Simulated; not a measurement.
**Trial inputs on Na2Te**

The reference input for the program (plane-wave DFT with PAW):

```yaml
crystal:
  lattice:
    - [0.0, 3.657, 3.657]
    - [3.657, 0.0, 3.657]
    - [3.657, 3.657, 0.0]
  atoms:
    - { symbol: Na, position: [0.25, 0.25, 0.25] }
    - { symbol: Na, position: [0.75, 0.75, 0.75] }
    - { symbol: Te, position: [0.0, 0.0, 0.0] }
basis:
  ecutwfc: 420
kpoints:
  mp_grid: { grid: [4, 4, 4] }
hamiltonian:
  xc: pbe
scf:
  occupations: { method: gaussian, width: 0.1 }
output:
  forces: true
  stress: true
  eigenvalues: true
```

Command:

```bash
dft run input.yaml --threads 1 --pin off --max-ram 1331MiB --backend cpu --events-out ev --progress --plain --runs-dir out
```

The run converges in 6 SCF iterations on 8 irreducible k-points: pressure 0.16 GPa, gap on the sampled k-points 2.05 eV.

The inputs are trials, many of them unsound on purpose. Their numbers show the effect of the settings and aren't properties of the material. Each trial's input is given as a difference from the reference's; energies are extrapolated to zero smearing where there is one, and pressure is positive in compression.

Trial 1:

```diff
 basis:
-  ecutwfc: 420
+  ecutwfc: "17 Ry"
+  xc_grid: 4
```

How does this run end?

The run converges in 6 SCF iterations on 8 irreducible k-points: energy 1.22 eV per atom above the reference, pressure 0.10 GPa (unreliable at so low a cutoff), gap on the sampled k-points 1.99 eV. It warns that the cutoff lies under the recommended one, 420 eV for these potentials.

Trial 2:

```diff
 kpoints:
-  mp_grid: { grid: [4, 4, 4] }
+  mp_grid: { kspacing: 0.9 }
 scf:
+  mixing: { algorithm: anderson, preconditioner: none }
+  initial_density: { chi_scale: 0, normalization: atom }
+  max_iter: 80
+  convergence: { dr2_threshold: "1e-9 eV" }
```

How does this run end?

The run converges in 9 SCF iterations on 3 irreducible k-points: energy 137 meV per atom above the reference, pressure 1.02 GPa, gap on the sampled k-points 1.98 eV. It warns that the SCF threshold is loose for the stress.

Trial 3:

```diff
 basis:
-  ecutwfc: 420
+  ecutwfc: 290
 kpoints:
-  mp_grid: { grid: [4, 4, 4] }
+  mp_grid: { grid: [1, 1, 1] }
 hamiltonian:
-  xc: pbe
+  xc: blyp
+  dispersion: none
 scf:
+  max_iter: 300
 output:
-  eigenvalues: true
+  eigenvalues: false
+magnetization:
+  spin_polarized: true
+  initial_magnetization: 0.0
+  spin_locking: { lock_magnetization: hard }
```

What does the program give?

The run converges in 7 SCF iterations on 1 irreducible k-point: pressure 7.06 GPa, cell moment 0.00 μB. It warns that the cutoff lies under the recommended one, 420 eV for these potentials; that no starting moments were given; that the SCF threshold is loose for the stress.

Trial 4 (origin moved):

```diff
 crystal:
   atoms:
-    - { symbol: Na, position: [0.25, 0.25, 0.25] }
-    - { symbol: Na, position: [0.75, 0.75, 0.75] }
-    - { symbol: Te, position: [0.0, 0.0, 0.0] }
+    - { symbol: Na, position: [0.787, 0.808, 1.206] }
+    - { symbol: Na, position: [1.287, 1.308, 1.706] }
+    - { symbol: Te, position: [0.537, 0.558, 0.956] }
 basis:
-  ecutwfc: 420
+  ecutwfc: "47 Ry"
 scf:
-  occupations: { method: gaussian, width: 0.1 }
+  occupations: { method: fermi_dirac, width: "0.005 Ry" }
```

What happens?

The run converges in 6 SCF iterations on 8 irreducible k-points: energy 0.71 meV per atom below the reference, pressure 0.16 GPa, gap on the sampled k-points 2.05 eV.

Trial 5 (volume scaled):

```diff
 crystal:
   lattice:
-    - [0.0, 3.657, 3.657]
-    - [3.657, 0.0, 3.657]
-    - [3.657, 3.657, 0.0]
+    - [0.0, 3.551595128, 3.551595128]
+    - [3.551595128, 0.0, 3.551595128]
+    - [3.551595128, 3.551595128, 0.0]
 kpoints:
-  mp_grid: { grid: [4, 4, 4] }
+  mp_grid: { grid: [4, 1, 5], shift: [0.25, 0.25, 0.25] }
+accuracy: low
```

How does this run end?

The run converges in 6 SCF iterations on 20 irreducible k-points: energy 7.10 meV per atom below the reference, pressure 2.06 GPa, largest force 0.003 eV/Å, gap on the sampled k-points 3.46 eV. It warns that the mesh lowers the symmetry.

Trial 6:

```diff
 crystal:
   lattice:
-    - [0.0, 3.657, 3.657]
-    - [3.657, 0.0, 3.657]
-    - [3.657, 3.657, 0.0]
+    - [0.0, 3.8534841848, 3.8534841848]
+    - [3.8534841848, 0.0, 3.8534841848]
+    - [3.8534841848, 3.8534841848, 0.0]
 basis:
-  ecutwfc: 420
+  ecutwfc: high
 hamiltonian:
-  xc: pbe
+  xc: pw92
 scf:
-  occupations: { method: gaussian, width: 0.1 }
+  occupations: { method: gaussian, width: 0.21 }
+  max_iter: 54
 output:
+  dos: {}
+magnetization:
+  spin_polarized: true
+  initial_magnetization: 0.0
```

What does the program give?

The program refuses the input:

```text
Error: YAML parse error: error: line 11 column 12: expected `<number> [<unit>]`, got `high`
```

Next try, with these keys changed back:

```diff
 basis:
-  ecutwfc: high
+  ecutwfc: 420
```

The run converges in 7 SCF iterations on 8 irreducible k-points: pressure -3.27 GPa, gap on the sampled k-points 1.48 eV, cell moment 0.00 μB. It warns that no starting moments were given.

Run times: 7 of the runs behind this (inputs of 3 atoms) took 1.9 to 4.3 s of wall time each (median 2.7 s), on one thread (processor not recorded). Of these: BLYP single point, 2.4 s; PBE single point (5 runs), 1.9 to 4.3 s each. The times give a sense of scale, and aren't a controlled comparison. The program was a development build.
